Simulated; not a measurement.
The system is Al2O3.

```
Al O
1.0
     4.83556   -2.75217    0.00000
     4.83556    2.75217    0.00000
     0.00000    0.00000    4.92453
Al O
4 6
Direct
  0.00767 0.32864 0.93177
  0.67136 0.99233 0.93177
  0.32864 0.00767 0.43177
  0.99233 0.67136 0.43177
  0.21910 0.78090 0.48915
  0.10106 0.34116 0.58752
  0.65884 0.89894 0.58752
  0.34116 0.10106 0.08752
  0.89894 0.65884 0.08752
  0.78090 0.21910 0.98915
```

Measurements of this composition are mostly on another form, of space group No. 167.

* Program: an electronic-structure code
* Task: relaxation of cell and atoms
* Functional: RPBE
* Potentials or basis: built-in PAW
* Cutoff: 420 eV (not typed: the program's choice for these potentials)
* k mesh: 6 × 6 × 6
* Occupations: fermi-dirac, width 0.05 eV
* Spin: no spin polarisation

At the start: volume 13.11 Å³/atom.

Question: Where does the relaxation end?

Answer: It ends after 9 steps and the volume is 13.89 Å³/atom (+6.0 %); space group Cmc2_1 (No. 36, to 0.05 Å).

The path:
| step | energy change (eV) | largest force (eV/Å) | volume (Å³) |
| --- | --- | --- | --- |
| 1 | 0.0000 | 0.2904 | 131.07 |
| 2 | -0.1046 | 0.1426 | 134.35 |
| 3 | -0.1412 | 0.0359 | 138.06 |
| 4 | -0.1411 | 0.0221 | 138.18 |
| 5 | -0.1412 | 0.0068 | 138.27 |
| 6 | -0.1705 | 0.0068 | 138.27 |
| 7 | -0.1696 | 0.0058 | 138.85 |
| 8 | -0.1695 | 0.0026 | 138.90 |
| 9 | -0.1714 | 0.0026 | 138.90 |

Final structure:
```cif
data_structure
_symmetry_space_group_name_H-M 'P 1'
_symmetry_Int_Tables_number 1
_cell_length_a 5.6505
_cell_length_b 5.6505
_cell_length_c 5.0360
_cell_angle_alpha 90.000
_cell_angle_beta 90.000
_cell_angle_gamma 59.753
_cell_volume 138.90
loop_
_atom_site_label
_atom_site_type_symbol
_atom_site_fract_x
_atom_site_fract_y
_atom_site_fract_z
_atom_site_occupancy
Al1 Al 0.00974 0.32757 0.93226 1
Al2 Al 0.67243 0.99026 0.93226 1
Al3 Al 0.32757 0.00974 0.43226 1
Al4 Al 0.99026 0.67243 0.43226 1
O1 O 0.21504 0.78496 0.48349 1
O2 O 0.10377 0.34208 0.58987 1
O3 O 0.65792 0.89623 0.58987 1
O4 O 0.34208 0.10377 0.08987 1
O5 O 0.89623 0.65792 0.08987 1
O6 O 0.78496 0.21504 0.98349 1
```

Caveat: the plane-wave basis is chosen anew once the cell has moved, so the energies of steps on either side of that aren't comparable; the pressure holds a Pulay correction of +0.5 GPa for the finite cutoff; the PAW data sets come from PBE, with cores solved anew for the run's functional, which leaves a small shift of forces and pressure.

Time and hardware: the RPBE cell relaxation behind this (10 atoms in its input) took 47 s on 4 threads of Arm Neoverse V2, with a peak memory of 0.53 GiB. Command: `dft run input.yaml --threads 4 --pin off --max-ram 11264MiB --backend cpu --events-out ev --progress --plain --runs-dir out`. The host was shared with other jobs. The program was a development build.
